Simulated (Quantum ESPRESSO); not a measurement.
A calculation with Quantum ESPRESSO 7.5 of FeNi (Tetrataenite) (native input, structure typed inline):

The input pw.in:

```
&CONTROL
  calculation = 'scf'
  prefix = 'pwscf'
  outdir = './tmp'
  pseudo_dir = './pseudo'
  tprnfor = .true.
  tstress = .true.
  disk_io = 'nowf'
/
&SYSTEM
  ibrav = 0
  nat = 2
  ntyp = 2
  ecutwfc = 64
  ecutrho = 782
  nbnd = 28
  occupations = 'smearing'
  smearing = 'fd'
  degauss = 0.00367493
  nspin = 2
  starting_magnetization(1) = 0.0556
  starting_magnetization(2) = 0.1875
/
&ELECTRONS
  conv_thr = 4d-10
  electron_maxstep = 120
  mixing_beta = 0.3
/
ATOMIC_SPECIES
Ni    58.6934 ni_pbe_v1.4.uspp.F.UPF
Fe    55.8450 Fe.pbe-spn-kjpaw_psl.0.2.1.UPF
CELL_PARAMETERS angstrom
   2.5330000000    0.0000000000    0.0000000000
   0.0000000000    2.5330000000    0.0000000000
   0.0000000000    0.0000000000    3.5820000000
ATOMIC_POSITIONS crystal
Ni     0.5000000000    0.5000000000    0.5000000000
Fe     0.0000000000    0.0000000000    0.0000000000
K_POINTS automatic
10 10 8 0 0 0
```

Potentials or basis: SSSP 1.3 efficiency PBE.

Launch:

```bash
$ OMP_NUM_THREADS=2 pw.x -in pw.in > pw.out
```

Write the same calculation in another form: ASE script, structure typed inline.

As run:

run.py

```python
import numpy as np
from ase.calculators.espresso import Espresso, EspressoProfile
from ase import Atoms

atoms = Atoms(['Ni', 'Fe'],
              cell=[[2.533, 0.0, 0.0], [0.0, 2.533, 0.0], [0.0, 0.0, 3.582]],
              scaled_positions=[[0.5, 0.5, 0.5], [0.0, 0.0, 0.0]],
              pbc=True)
atoms.set_initial_magnetic_moments([1.0, 3.0])

input_data = {
    'control': {'calculation': 'scf', 'prefix': 'pwscf', 'outdir': './tmp', 'tprnfor': True, 'tstress': True, 'disk_io': 'nowf'},
    'system': {'ecutwfc': 64.0, 'ecutrho': 782.0, 'nbnd': 28, 'occupations': 'smearing', 'smearing': 'fd', 'degauss': 0.00367493, 'nspin': 2},
    'electrons': {'conv_thr': 4e-10, 'electron_maxstep': 120, 'mixing_beta': 0.3},
}
pseudopotentials = {'Fe': 'Fe.pbe-spn-kjpaw_psl.0.2.1.UPF', 'Ni': 'ni_pbe_v1.4.uspp.F.UPF'}
profile = EspressoProfile(command='pw.x', pseudo_dir='pseudo')
atoms.calc = Espresso(profile=profile, input_data=input_data, pseudopotentials=pseudopotentials, kpts=(10, 10, 8), koffset=(0, 0, 0))

print(f'energy {atoms.get_potential_energy():.8f} eV')
print('forces (eV/A)')
print(np.round(atoms.get_forces(), 6))
print('stress (eV/A^3, Voigt)')
print(np.round(atoms.get_stress(), 8))
print(f'Fermi level {atoms.calc.get_fermi_level():.4f} eV')
```

Potentials or basis: SSSP 1.3 efficiency PBE.

Launch:

```sh
$ OMP_NUM_THREADS=2 python run.py
```

Both were run:

|  | native input, structure typed inline | ASE script, structure typed inline |
| --- | --- | --- |
| Pressure | -3.4 GPa | -3.4 GPa |
| Band gap on the k mesh | none (metal or under the smearing width) | none (metal or under the smearing width) |
| Net moment | 3.32 μB per cell | 3.32 μB per cell |
| Absolute moment | 3.63 μB per cell | 3.63 μB per cell |
| Site moments | Ni +0.72; Fe +2.70 μB | Ni +0.72; Fe +2.70 μB |
| Valence electrons inside the program's atomic spheres | Ni 16.81; Fe 14.50 | Ni 16.81; Fe 14.50 |

Keys that steer only the numerical path or the files written may differ.

Of two timed runs behind this (PBE single point; inputs of 2 atoms), the shorter took 9.6 min of wall time and the longer 9.7 min, on 2 threads of Arm Neoverse N1. The hosts were shared, so the times are rough.
